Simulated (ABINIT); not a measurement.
AlPt3:

```
Pt Al
1.0
     3.88993    0.00000    0.00000
     0.00000    3.88993    0.00000
     0.00000    0.00000    3.88993
Pt Al
3 1
Direct
  0.50000 0.00000 0.50000
  0.50000 0.50000 0.00000
  0.00000 0.50000 0.50000
  0.00000 0.00000 0.00000
```

The cell comes from a database or a generator and needn't be the stable form of this composition.

Base run:

* Program: ABINIT 10.8.3 (patched build)
* Functional: PBE
* Potentials or basis: JTH PAW PBE v2.0
* Cutoff: 517 eV
* k mesh: 7 × 7 × 7
* Occupations: fermi-dirac, width 0.05 eV
* Spin: no spin polarisation

Its results: band gap on the k mesh none (metal or under the smearing width); pressure 5.5 GPa.

Problem. The run is repeated on the same cell with these changes: functional from PBE to WC. What comes out?

Solution. Band gap on the k mesh none (metal or under the smearing width); pressure -0.5 GPa.

WC binds more tightly than PBE, so the same cell stands under less pressure.

Caveats: the PAW data sets were made with another functional, which shifts forces and pressure a little (some runs).

Wall-clock times with 4 atoms in the input: WC single point, 37 s; PBE single point, 39 s. They ran on one thread of Arm Neoverse V1. Launch command: `abinit run.abi > log 2>&1`. The times give a sense of scale, and aren't a controlled comparison. The hosts were shared with other jobs, which can slow a run.
